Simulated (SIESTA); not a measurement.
**ErSe under changes of volume**

One of the cells (23.301 Å³/atom); the others are scaled copies at fixed shape and fractional positions:

```
Er Se
1.0
     0.00000    2.85622    2.85622
     2.85622    0.00000    2.85622
     2.85622    2.85622    0.00000
Er Se
1 1
Direct
  0.00000 0.00000 0.00000
  0.50000 0.50000 0.50000
```

The cell comes from a database or a generator and needn't be the stable form of this composition.

- Program: SIESTA 5.4.2
- Functional: PBE
- Potentials or basis: PseudoDojo 0.4 standard with PseudoDojo 3+ lanthanides (4f in the core) (PBE files)
- Basis: DZP (energy shift 0.002 Ry)
- Grid cutoff: 800 Ry
- Energy shift: 0.002 Ry
- k mesh: 8 × 8 × 8
- Occupations: fermi-dirac, width 0.05 eV
- Spin: collinear spin, ferromagnetic start
- Starting moments: [3.0, 0.0] μB

| volume (Å³/atom) | energy over the lowest point (meV/atom) | pressure (GPa) |
| --- | --- | --- |
| 21.473 | 48.29 | 8.7 |
| 21.930 | 27.00 | 6.2 |
| 22.387 | 12.32 | 4.1 |
| 23.301 | 0.00 | 0.4 |
| 23.758 | 1.06 | -1.1 |
| 24.215 | ? | ? |

Q: What does the run at 24.215 Å³/atom give?

A: Energy over the lowest point 6.31 meV/atom; pressure -2.5 GPa.

Worked out: A Birch-Murnaghan fit of order 3 (a polynomial in V^(-2/3)) to the other rows has its minimum at 23.42 Å³/atom with B0 = V·E''(V) = 81 GPa and B' = 5.2. It gives 6.23 meV/atom at 24.215 Å³/atom, against the run's 6.31, and -dE/dV = -2.5 GPa, against -2.5.

Energies are extrapolated to zero smearing.

Caveats: the magnetic or orbital state may not be the lowest; semicore shells carry a single zeta, which can move pressures by several GPa and volumes by a few percent; the basis of atomic orbitals isn't converged, which shifts pressures, moduli and gaps.

Time and hardware: 6 timed runs behind this (PBE single point; inputs of 2 atoms) took 2.8 to 3.2 min of wall time each (median 2.9 min), on one thread of Arm Neoverse V1. Launch command of the longest: `siesta < ErSe.fdf > ErSe.out 2>&1`. The hosts were shared, so the times are rough.
